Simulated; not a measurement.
Cl:

```
CELL_PARAMETERS angstrom
3.14500 -2.25000 0.00000
3.14500 2.25000 0.00000
0.00000 0.00000 8.21000
ATOMIC_POSITIONS crystal
Cl 0.37000 0.63000 0.40000
Cl 0.13000 0.87000 0.90000
Cl 0.63000 0.37000 0.60000
Cl 0.87000 0.13000 0.10000
```

| Item | Value |
| --- | --- |
| Program | unnamed code |
| Task | relaxation of cell and atoms |
| Functional | PBEsol |
| Dispersion | D3(BJ) |
| Potentials or basis | built-in PAW |
| Cutoff | 420 eV (not typed: the program's choice for these potentials) |
| k mesh | 7 × 7 × 4 |
| Occupations | fermi-dirac, width 0.05 eV |
| Spin | no spin polarisation |

At the start: volume 29.05 Å³/atom.

Where does the relaxation end?

It ends after 10 steps and the volume is 23.79 Å³/atom (-18.1 %); space group Cmce (No. 64, to 0.05 Å).

Step by step:
```
step  energy change (eV)  largest force (eV/Å)  volume (Å³)
   1              0.0000                0.1765       116.19
   2             -0.1043                0.2102       105.79
   3             -0.1398                0.0566       101.25
   4             -0.1601                0.0210        98.64
   5             -0.1753                0.0355        95.34
   6             -0.1781                0.1137        95.11
   7             -0.1821                0.0051        94.93
   8             -0.1825                0.0054        94.55
   9             -0.1827                0.0026        95.16
  10             -0.1824                0.0026        95.16
```

Final structure:
```
Cl
1.0
     3.17129   -1.90440    0.00000
     3.17129    1.90440    0.00000
     0.00000    0.00000    7.87847
Cl
4
Direct
  0.36750 0.63250 0.38774
  0.13250 0.86750 0.88774
  0.63250 0.36750 0.61226
  0.86750 0.13250 0.11226
```

Caveat: the volume moved by over 15 %; the plane-wave basis is chosen anew once the cell has moved, so the energies of steps on either side of that aren't comparable; the volume moved by -18 % from the deposited cell, more than functionals usually miss; the PAW data sets come from PBE, with cores solved anew for the run's functional, which leaves a small shift of forces and pressure.

The PBEsol+D3(BJ) cell relaxation behind this (4 atoms in its input) took 49 s of wall time on 2 threads of Intel Xeon at 2.5 GHz (Skylake/Cascade Lake), with a peak memory of 0.44 GiB. The command was `dft run input.yaml --threads 2 --pin off --max-ram 5632MiB --backend cpu --events-out ev --progress --plain --runs-dir out`. The host was shared, so the time is rough. The program was a development build.
